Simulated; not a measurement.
All numbers below come from DFT PBE, scalar-relativistic, plane waves, PAW. Settings: cutoff 420 eV, Γ-centred meshes spaced at most about 0.3 Å⁻¹, and about 0.25 Å⁻¹ or finer for metals (2π included), Gaussian smearing. No spin polarisation.

Temperature and zero-point effects are left out.

Two relaxed structures of MoPt2:

A. Space group Immm (No. 71), orthorhombic, a = 2.779 Å, b = 3.974 Å, c = 8.360 Å. Mo has 2 Mo at 2.78 Å and 10 Pt at 2.78–2.82 Å; Pt has 7 Pt at 2.73–2.83 Å and 5 Mo at 2.78–2.82 Å.

B. Space group Immm (No. 71), orthorhombic, a = 2.721 Å, b = 4.646 Å, c = 7.638 Å. Mo is surrounded by 8 Pt at 2.72–2.77 Å and 2 Mo at 2.72 Å; around Pt lie 4 Mo at 2.72–2.77 Å and 7 Pt at 2.72–2.87 Å.

Problem. Which form is favoured at zero pressure, and by what margin per atom?

Solution. A is lower, by 273 meV/atom. A has Mo and Pt ordered on fcc sites, space group Immm (No. 71), 15.4 Å³/atom and no gap on its mesh; B has space group Immm (No. 71), 16.1 Å³/atom and no gap. Counting all near atoms (those within 1.25 times the shortest distance at each site), A has Mo 12, Pt 12 and B has Mo 10, Pt 11. The denser one is the lower, and pressure would at first widen the difference. Origin: A, reached from a cell as deposited in COD, among other starts; B, invented.

These runs have no spin–orbit coupling, which can matter for Pt. Cells relaxed within their symmetry can be saddle points.
